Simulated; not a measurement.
CsPd2F5, a database entry at a rescaled volume

```
Cs Pd F
1.0
    -3.22962    3.91815    5.34761
     3.22962   -3.91815    5.34761
     3.22962    3.91815   -5.34761
Cs Pd F
2 4 10
Cartesian
  0.0000 1.9591 4.1497
  3.2296 1.9591 1.1979
  0.0000 0.0000 0.0000
  0.0000 3.9182 0.0000
  1.6148 1.9591 -2.6738
  1.6148 -1.9591 2.6738
  0.0000 1.9591 0.8877
  3.2296 1.9591 4.4599
  1.6148 -0.5721 1.2727
  1.6148 0.5721 6.6203
  -1.6148 4.4902 4.0749
  1.6148 -0.5721 4.0749
  1.6148 4.4902 4.0749
  1.6148 3.3461 -1.2727
  4.8444 -0.5721 1.2727
  1.6148 4.4902 1.2727
```

Level: r2SCAN, no spin polarisation; 500 eV; 5×5×5 Γ-centred mesh; fermi-dirac occupations (width 0.079 eV); the program, fixed geometry.

(1) Describe some of the short contacts.

(2) What happens at the Fermi level?

(3) Is it stable against the elements?

(4) Which atom feels the largest force, and which way?

(5) Give the Bader charges.

Origin: a database entry at a rescaled volume. Caveats: many states at the Fermi level without spin polarisation, so a magnetic state may lie lower.

Answers

(1) Pd–F at 1.97 Å: least valence density 0.71 e/Å³ and ELF 0.14 there. Cs–F at 3.00 Å: least valence density 0.10 e/Å³ and ELF 0.03 there. These are pseudo-fields; inside the PAW spheres they differ from the all-electron ones.

(2) It is a metal on this mesh, though the bands barely overlap, with about 11 states/eV a cell as the mean within 0.25 eV of the Fermi level, mostly Pd d (71 %) and F p (25 %).

(3) -1.77 eV an atom against the elements' usual phases (free molecules for gases, crystals otherwise, with no correction for O₂ or N₂), so it is bound against them; other compounds may still compete. Relaxing would lower it.

(4) The largest is on F7 (and as large on other atoms): 0.28 eV/Å, components (0.00, 0.00, -0.28). It makes 66° with the line to a nearest neighbour, Pd4 at 2.15 Å.

(5) Bader charges in e: Cs +0.94, Pd +1.08 to +1.25, F -0.65. In the mean Pd gives up most and F takes most.

The run behind this (16 atoms in its input) took 4.9 min of wall time on one thread (processor not recorded). The program was a development build.
